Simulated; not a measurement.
An input for a plane-wave PAW code:

```yaml
crystal:
  lattice:
    - [-2.2267378619, 2.1509717314, 7.5981227636]
    - [2.0752056009, -2.1509717314, 7.555103329]
    - [2.2267378619, 2.1509717314, -7.5981227636]
  atoms:
    - { symbol: Ge, position: [0.6693632169, 0.1693632169, 0.5] }
    - { symbol: Ge, position: [0.9193632169, 0.9193632169, 0.0] }
    - { symbol: La, position: [0.2494240917, 0.7494240917, 0.5] }
    - { symbol: La, position: [0.4994240917, 0.4994240917, 0.0] }
    - { symbol: Pt, position: [0.8352116914, 0.3352116914, 0.5] }
    - { symbol: Pt, position: [0.0852116914, 0.0852116914, 0.0] }
basis:
  ecutwfc: 420
  ecutrho_ratio: 4
kpoints:
  mp_grid: { grid: [10, 10, 10] }
hamiltonian:
  xc: pbe
scf:
  occupations: { method: gaussian, width: 0.05 }
output:
  forces: true
  stress: true
  eigenvalues: true
```

Launched as:
```sh
dft run input.yaml --threads 4 --pin off --max-ram 7168MiB --backend cpu --events-out ev --progress --plain --runs-dir out
```

The chain of runs began from a structure of the Materials Project database, expanded in volume; all values here are this work's own. Such entries can be computed or ordered models and not known phases.

Problem. About how long does the run take on 4 threads of Intel(R) Xeon(R) 6975P-C (Granite Rapids) (shared host), and how much memory does it need?

Solution. About 29 s, with a peak of 1.6 GiB.

The output:

```
Pseudopotentials: kind: paw
Pseudopotential: Ge, paw, valence charge 14, recommended cutoff 420 eV (normal), Ge.paw
Pseudopotential: La, paw, valence charge 11, recommended cutoff 420 eV (normal), La.paw
Pseudopotential: Pt, paw, valence charge 18, recommended cutoff 420 eV (normal), Pt.paw
Crystal: 6 atoms, lattice volume = 140.204 Å³
Basis set: ecut = 420 eV, 2737 PW (Γ), FFT grids on a1+a3, a2+a3, −a2, exchange–correlation on 60×60×120 points (8 copies of the dense FFT grid, shifted against one another)
Bands: 52, of which v1, the nominal top of the filled ones, is band 43 counted from 1 (42 counted from 0)
Symmetry: 2 space group operations
Space group: Cm (ITA 8), of the structure as read, at distance tolerance 5.2e-5 Å
k-points: 282 of 1000 (time reversal used)
Initial density: superposition of atomic densities (neutral atoms: chi_scale 0, normalization atom), corrected by the library's trained network
Initial wavefunctions: pseudopotential atomic-orbital guess
Functional: x = pbe(κ = 0.804, μ = 0.21951), c = pbe(β = 0.06672)
```

```
SCF iter   1: F=—  HF=-46142.739259 eV  |F-HF|=—  |Δ(HF+E_count)|=         —  Δρ=3.50e-3  dr2=2.36e-2
SCF iter   2: F=—  HF=-46142.738853 eV  |F-HF|=—  |Δ(HF+E_count)|=   4.06e-4  Δρ=1.82e-3  dr2=6.08e-3
SCF iter   3: F=—  HF=-46142.738420 eV  |F-HF|=—  |Δ(HF+E_count)|=   4.33e-4  Δρ=9.07e-4  dr2=2.28e-3
SCF iter   4: F=—  HF=-46142.738039 eV  |F-HF|=—  |Δ(HF+E_count)|=   3.81e-4  Δρ=2.58e-4  dr2=1.26e-4
SCF iter   5: F=—  HF=-46142.738028 eV  |F-HF|=—  |Δ(HF+E_count)|=   1.14e-5  Δρ=7.65e-5  dr2=1.37e-5
SCF iter   6: F=—  HF=-46142.738037 eV  |F-HF|=—  |Δ(HF+E_count)|=   9.82e-6  Δρ=3.08e-5  dr2=1.43e-6
SCF iter   7: F=—  HF=-46142.738036 eV  |F-HF|=—  |Δ(HF+E_count)|=   9.27e-7  Δρ=1.17e-5  dr2=1.34e-7
SCF iter   8: F=-46142.738036 eV  HF=-46142.738036 eV  |F-HF|=5.94e-9  |Δ(HF+E_count)|=   2.92e-8  Δρ=3.22e-6  dr2=1.45e-8
```

```
SCF 1 converged in 8 iterations: F = -46142.738036 eV  dr2 = 1.45e-8
SCF converged after 8 iterations
Free energy (F): -46142.738036 eV
E sigma→0 (E₀):  -46142.735487 eV
Entropy (-TS):   -0.005100 eV (-0.850 meV/atom)
Fermi energy:    13.639255 eV
--- Forces (eV/Å), atoms counted from 1 ---
  atom   1  Ge    -0.03699043     0.00000000     0.00567179
  atom   2  Ge     0.15577322     0.00000000     0.00785970
  atom   3  La     0.03258840     0.00000000    -0.00461672
  atom   4  La     0.01297482     0.00000000    -0.00353286
  atom   5  Pt    -0.18241886     0.00000000    -0.00245519
  atom   6  Pt     0.01808106     0.00000000    -0.00290954
--- Stress (GPa, compression-positive) ---
        0.009726       0.000000       0.700299
        0.000000      -0.015210       0.000000
        0.700300       0.000000      -0.017413
  P = ⅓ Tr σ = -0.0076 GPa (-0.076 kbar)
```

In short (PBE): pressure 0.0 GPa, gap on the mesh zero (metallic), largest force component 0.182 eV/Å.

These numbers lack spin–orbit coupling.
